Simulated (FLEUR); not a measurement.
**TbO2: equation of state with Wu-Cohen GGA**

TbO2:

```
Tb O
1.0
     0.00000    2.61000    2.61000
     2.61000    0.00000    2.61000
     2.61000    2.61000    0.00000
Tb O
1 2
Cartesian
  0.0000 0.0000 0.0000
  3.9150 3.9150 3.9150
  1.3050 1.3050 1.3050
```

```json
{"Program": "FLEUR MaX-R8.1 (later development tree)", "Task": "equation of state", "Functional": "Wu-Cohen GGA", "Potentials or basis": "all-electron", "Basis": "FLAPW", "Kmax": "4.77 1/bohr", "k mesh": "9 × 9 × 9", "Occupations": "fermi-dirac, width 0.05 eV", "Spin": "collinear spin, program default start", "Gmax": "14.8 1/bohr", "Muffin-tin radii": "Tb 2.33, O 1.51 bohr", "lmax": "Tb 10, O 8", "Local orbitals a species": "Tb 5, O 3"}
```

```yaml
Equilibrium_volume: 12.12 Å³/atom
Bulk_modulus: 191 GPa
Pressure_derivative_of_the_bulk_modulus: "4.6 (rough: it moves with the points fitted)"
```

Energy against volume, from the lowest point:
| volume (Å³/atom) | energy (meV/atom) |
| --- | --- |
| 11.142 | 52.44 |
| 11.379 | 28.00 |
| 11.853 | 1.38 |
| 12.327 | 0.00 |
| 12.564 | 6.98 |

Caveat: the magnetic or orbital state may not be the lowest; without U or exact exchange the f levels are misplaced, which can close gaps and shift moments and volumes. Zero-point motion and thermal expansion aren't in these numbers.
